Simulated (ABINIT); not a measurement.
Crystal: SiC (Moissanite 3C).

```
CELL_PARAMETERS angstrom
0.00000 2.17900 2.17900
2.17900 0.00000 2.17900
2.17900 2.17900 0.00000
ATOMIC_POSITIONS crystal
Si 0.00000 0.00000 0.00000
C 0.75000 0.75000 0.75000
```

| Item | Value |
| --- | --- |
| Program | ABINIT 10.8.3 (patched build) |
| Task | relaxation of cell and atoms |
| Functional | LDA |
| Potentials or basis | PseudoDojo NC SR LDA v0.4.1 standard |
| Cutoff | 1116 eV |
| k mesh | 8 × 8 × 8 |
| Occupations | fermi-dirac, width 0.05 eV |
| Spin | no spin polarisation |

At the start: pressure -4.9 GPa; volume 10.35 Å³/atom.

**Question.** How do energy, volume and symmetry change on relaxing?

**Answer.** Over 4 steps the energy falls by 3.5 meV/atom and the volume is 10.12 Å³/atom (-2.2 %); space group F-43m (No. 216, to 0.05 Å).

The path:
```
step  energy change (eV)  largest force (eV/Å)  pressure (GPa)  volume (Å³)
   1              0.0000                0.0000           -4.87        20.69
   2             -0.0063                0.0000           -1.65        20.39
   3             -0.0070                0.0000            0.04        20.23
   4             -0.0070                0.0000            0.00        20.24
```

Final structure:
```
Si C
1.0
     0.00000    2.16290    2.16290
     2.16290    0.00000    2.16290
     2.16290    2.16290    0.00000
Si C
1 1
Direct
  0.00000 0.00000 0.00000
  0.75000 0.75000 0.75000
```

Timing: the LDA cell relaxation behind this (2 atoms in its input) took 32 s on one thread of Intel Xeon 6975P-C (Granite Rapids). Command: `abinit run.abi > log 2>&1`. The host was shared with other jobs.
